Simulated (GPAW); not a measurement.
Crystal: Co3W.

```xyz
4
Lattice="3.5669 0.0000 0.0000 0.0000 3.5669 0.0000 0.0000 0.0000 3.5669" Properties=species:S:1:pos:R:3 pbc="T T T"
W     0.0000    0.0000    0.0000
Co    0.0000    1.7834    1.7834
Co    1.7834    0.0000    1.7834
Co    1.7834    1.7834    0.0000
```

The cell comes from a database or a generator and needn't be the stable form of this composition.

Base run:

```yaml
Program: GPAW 26.7.0
Functional: PBEsol
Potentials_or_basis: PAW data sets generated in the run's folder for this functional
Cutoff: 600 eV
Basis: pw
k_mesh: 8 × 8 × 8
Occupations: fermi-dirac, width 0.05 eV
Spin: collinear spin, ferromagnetic start
Starting_moments: "[0.0, 2.0, 2.0, 2.0] μB"
Hubbard_terms: Co d U = 4 eV
```

Its results: pressure 28.2 GPa; net moment 6.10 μB per cell; site moments W +0.17; Co +2.02 μB.

Problem. The run is repeated on the same cell with these changes: hubbard terms from Co d U = 4 eV to Co d U = 6 eV. What comes out?

Solution. Pressure 37.6 GPa; net moment 6.77 μB per cell; site moments W +0.34; Co +2.17 μB.

Caveats: the pressure on the cell as given is tens of GPa; the U is typed as a test and isn't derived for this compound.

Not every run made on this cell is shown here.

Two timed runs behind this (PBEsol+U band structure; inputs of 4 atoms) took 6.6 min of wall time each, on one thread of Arm Neoverse V1. The hosts were shared, so the times are rough.
